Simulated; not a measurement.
**H interstitial in BN**

Level of theory: DFT PBE, scalar-relativistic, plane waves, PAW. Run with 420 eV cutoff, 5×5×3 k-mesh, Gaussian smearing of 0.01 eV, collinear spin in charge 0 alone.

Host crystal, relaxed:

```cif
data_structure
_symmetry_space_group_name_H-M 'P 1'
_symmetry_Int_Tables_number 1
_cell_length_a 2.5122
_cell_length_b 2.5122
_cell_length_c 8.3432
_cell_angle_alpha 90.000
_cell_angle_beta 90.000
_cell_angle_gamma 120.000
_cell_volume 45.60
loop_
_atom_site_label
_atom_site_type_symbol
_atom_site_fract_x
_atom_site_fract_y
_atom_site_fract_z
_atom_site_occupancy
B1 B 0.33333 0.66667 0.25000 1
B2 B 0.66667 0.33333 0.75000 1
N1 N 0.33333 0.66667 0.75000 1
N2 N 0.66667 0.33333 0.25000 1
```

Supercell of 16 atoms, rows in host cell vectors: 2 2 0; 0 -2 0; 0 0 -1. Atoms relax at the host's cell, keeping the symmetry that the supercell leaves at the site. The cell is small, so energies carry finite-size errors of tenths of an eV. The host's Kohn–Sham gap is 4.40 eV.

Defect: H interstitial, charge 0.

Command:

```bash
dft run input.yaml --threads 4 --pin off --max-ram 10240MiB --backend cpu --events-out ev --progress --plain --runs-dir out
```

The input:

```yaml
crystal:
  lattice:
    - [2.5121811436, 4.3512253786, 0.0]
    - [2.5121811436, -4.3512253786, 0.0]
    - [0.0, 0.0, -8.3431635353]
  atoms:
    - { symbol: B, position: [0.1666666667, 0.3333333333, 0.75], spin: 0.077 }
    - { symbol: B, position: [0.1666666667, 0.8333333333, 0.75], spin: 0.077 }
    - { symbol: B, position: [0.6666666667, 0.3333333333, 0.75] }
    - { symbol: B, position: [0.6666666667, 0.8333333333, 0.75], spin: 0.077 }
    - { symbol: B, position: [0.3333333333, 0.6666666667, 0.25] }
    - { symbol: B, position: [0.3333333333, 0.1666666667, 0.25], spin: 0.077 }
    - { symbol: B, position: [0.8333333333, 0.6666666667, 0.25], spin: 0.077 }
    - { symbol: B, position: [0.8333333333, 0.1666666667, 0.25], spin: 0.077 }
    - { symbol: "N", position: [0.1666666667, 0.3333333333, 0.25], spin: 0.077 }
    - { symbol: "N", position: [0.1666666667, 0.8333333333, 0.25], spin: 0.077 }
    - { symbol: "N", position: [0.6666666667, 0.3333333333, 0.25] }
    - { symbol: "N", position: [0.6666666667, 0.8333333333, 0.25], spin: 0.077 }
    - { symbol: "N", position: [0.3333333333, 0.6666666667, 0.75] }
    - { symbol: "N", position: [0.3333333333, 0.1666666667, 0.75], spin: 0.077 }
    - { symbol: "N", position: [0.8333333333, 0.6666666667, 0.75], spin: 0.077 }
    - { symbol: "N", position: [0.8333333333, 0.1666666667, 0.75], spin: 0.077 }
    - { symbol: H, position: [0.0, 0.0, 0.0], spin: 0.077 }
  host:
    lattice:
      - [2.5121811436, 0.0, 0.0]
      - [-1.2560905718, 2.1756126893, 0.0]
      - [0.0, 0.0, 8.3431635353]
    atoms:
      - { symbol: B, position: [0.3333333333, 0.6666666667, 0.25] }
      - { symbol: B, position: [0.6666666667, 0.3333333333, 0.75] }
      - { symbol: "N", position: [0.3333333333, 0.6666666667, 0.75] }
      - { symbol: "N", position: [0.6666666667, 0.3333333333, 0.25] }
basis:
  ecutwfc: 420
  xc_grid: 2
kpoints:
  mp_grid: { grid: [5, 5, 3], shift: [0.0, 0.0, 0.0] }
hamiltonian:
  xc: pbe
scf:
  occupations: { method: gaussian, width: 0.01 }
output:
  forces: true
  stress: false
  eigenvalues: true
  populations: true
  charged_corrections:
    defect_position: [0.0, 0.0, 0.0]
    epsilon: [[5.4678, 0.0, 0.0], [0.0, 5.4678, 0.0], [0.0, 0.0, 2.1413]]
  write_density: true
  write_potential: true
  elf: true
  volumetric_format: npy
magnetization:
  spin_polarized: true
relax:
  adjacent_minimum: "off"
  f_tol: 0.025
  max_steps: 45
```

From the output:

```
Warning: RAYON_NUM_THREADS=4 ignored (pool sized by the plan → 4); use --threads N
Crystal: 17 atoms, lattice volume = 182.399 Å³
Basis set: ecut = 420 eV, 3573 PW (Γ), exchange–correlation on 72×72×120 points (8 copies of the dense FFT grid, shifted against one another)
Bands: 51, of which v1, the nominal top of the filled ones, is band 33 counted from 1 (32 counted from 0)
Symmetry: 12 space group operations
Space group: P-3m1 (ITA 164), of the structure as read, at distance tolerance 5.7e-5 Å
k-points: 12 of 75
relax step   1: F+E_penalty+E_count = -4352.77777658 eV  Δ(F+E_penalty+E_count) = +0.000e0 eV  max|allowed force component| = 1.357e-1 eV/Å  Δτ_max = 0.0000 Å
relax step   2: F+E_penalty+E_count = -4352.88462795 eV  Δ(F+E_penalty+E_count) = -1.069e-1 eV  max|allowed force component| = 8.786e-2 eV/Å  Δτ_max = 0.1929 Å
relax step   3: F+E_penalty+E_count = -4352.90392674 eV  Δ(F+E_penalty+E_count) = -1.930e-2 eV  max|allowed force component| = 7.061e-2 eV/Å  Δτ_max = 0.1461 Å
relax step   4: F+E_penalty+E_count = -4352.90588363 eV  Δ(F+E_penalty+E_count) = -1.957e-3 eV  max|allowed force component| = 1.891e-2 eV/Å  Δτ_max = 0.0303 Å
relax step   5: F+E_penalty+E_count = -4352.90588363 eV  Δ(F+E_penalty+E_count) = -2.525e-9 eV  max|allowed force component| = 1.891e-2 eV/Å  Δτ_max = 0.0000 Å
SCF converged after 2 iterations
Free energy (F): -4352.905884 eV
E sigma→0 (E₀):  -4352.905884 eV
Fermi energy:    3.961871 eV
```

The relaxation gained 0.13 eV in 5 steps. The run took 30 s on 4 threads of Intel(R) Xeon(R) Processor @ 2.70GHz, on a shared host, peak memory 0.7 GiB.